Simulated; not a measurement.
Write the native input for the program that does the following.

* Task: relaxation of cell and atoms
* Functional: RPBE
* Potentials or basis: built-in PAW
* Cutoff: 420 eV (not typed: the program's choice for these potentials)
* k mesh: 11 × 11 × 11
* Occupations: fermi-dirac, width 0.05 eV
* Spin: no spin polarisation

The system is TiPd2.

```
CELL_PARAMETERS angstrom
-1.63740 1.63740 4.38823
1.63740 -1.63740 4.38823
1.63740 1.63740 -4.38823
ATOMIC_POSITIONS crystal
Pd 0.34314 0.34314 0.00000
Pd 0.65687 0.65687 0.00000
Ti 0.00000 0.00000 0.00000
```

The cell comes from a database or a generator and needn't be the stable form of this composition.

These files were run (other wordings do the same):

input.yaml

```yaml
crystal:
  lattice:
    - [-1.637398, 1.637398, 4.388233]
    - [1.637398, -1.637398, 4.388233]
    - [1.637398, 1.637398, -4.388233]
  atoms:
    - { symbol: Pd, position: [0.343135, 0.343135, 0.0] }
    - { symbol: Pd, position: [0.656865, 0.656865, 0.0] }
    - { symbol: Ti, position: [0.0, 0.0, 0.0] }
hamiltonian:
  xc: rpbe
  pseudopotentials: { kind: paw }
kpoints:
  mp_grid: { grid: [11, 11, 11] }
scf:
  occupations: { method: fermi_dirac, width: 0.05 }
output:
  forces: true
  stress: true
  eigenvalues: true
relax:
  f_tol: 0.01
  max_steps: 40
  cell: { stress_tol: 0.05 }
```

Potentials or basis: built-in PAW.

Command:

```console
$ dft run input.yaml --threads 2 --pin off --max-ram 5632MiB --backend cpu --events-out ev --progress --plain --runs-dir out
```

Results of the run:

- Relaxed volume: 16.00 Å³/atom
- Relaxed cell: a = 4.992 Å, b = 4.992 Å, c = 4.992 Å, α = 141.43°, β = 141.43°, γ = 55.69°
- Space group after relaxing (to 0.05 Å): I4/mmm (No. 139)
- Energy gained by relaxing: 2.9 meV/atom
- Ionic steps: 6
- Pressure after relaxing: 0.0 GPa
- Band gap on the k mesh: none (metal or under the smearing width)

Caveat: the plane-wave basis is chosen anew once the cell has moved, so the energies of steps on either side of that aren't comparable; the PAW data sets come from PBE, with cores solved anew for the run's functional, which leaves a small shift of forces and pressure.

Wall time 28 s on 2 threads of Arm Neoverse V1 (shared host), peak memory 0.44 GiB.
